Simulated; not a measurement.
Compressing ZrW₂: a fit and a missing row

ZrW₂, Fd-3m, a = 7.630 Å. The structure is a COD entry; whether it is the stable form wasn't checked. The program: r2SCAN, PAW, 500 eV, Γ-centred 8×8×8 mesh on 6 atoms, Gaussian smearing 0.10 eV; no spin polarisation. Symmetry fixes shape and atoms, so the cell is only scaled; pressure is positive in compression.

```tsv
V (Å³/atom)	P (GPa)
17.400	15.35
17.955	?
18.510	-0.02
19.066	-6.23
19.621	-11.62
```

Task: Take V0 = 18.510 Å³/atom, count pressures from its P0 = -0.02 GPa, fit the third-order Birch–Murnaghan form to the other rows, and predict the missing pressure.

Result: With the Eulerian strain f = ½[(V0/V)^(2/3) − 1] and y = (P − P0)/[3f(1 + 2f)^(5/2)], the form is the line y = B0 + 1.5 B0 (B0′ − 4) f. Rows (f, y): 0.02104, 219.7; -0.00977, 222.6; -0.01906, 223.6. Means f = -0.002597, y = 221.97; Σ(Δf)² = 0.0008812, ΣΔfΔy = -0.08501; the slope is their ratio. y = 221.7 − 96.47 f GPa, so B0 = 221.7 GPa and B0′ = 4 + 2 × (-96.47)/(3 × 221.7) = 3.71. At V = 17.955, f = 0.01025, y = 220.71 and P = 7.12 GPa. The run gave 7.11 GPa, so the fit is 0.01 GPa too high, a small miss on the scale of the series.

Spin–orbit coupling is left out, which can shift energies with elements as heavy as these.

Cost: 5 runs of about 2.7 core-minutes in all, on Arm Neoverse V2 (shared hosts).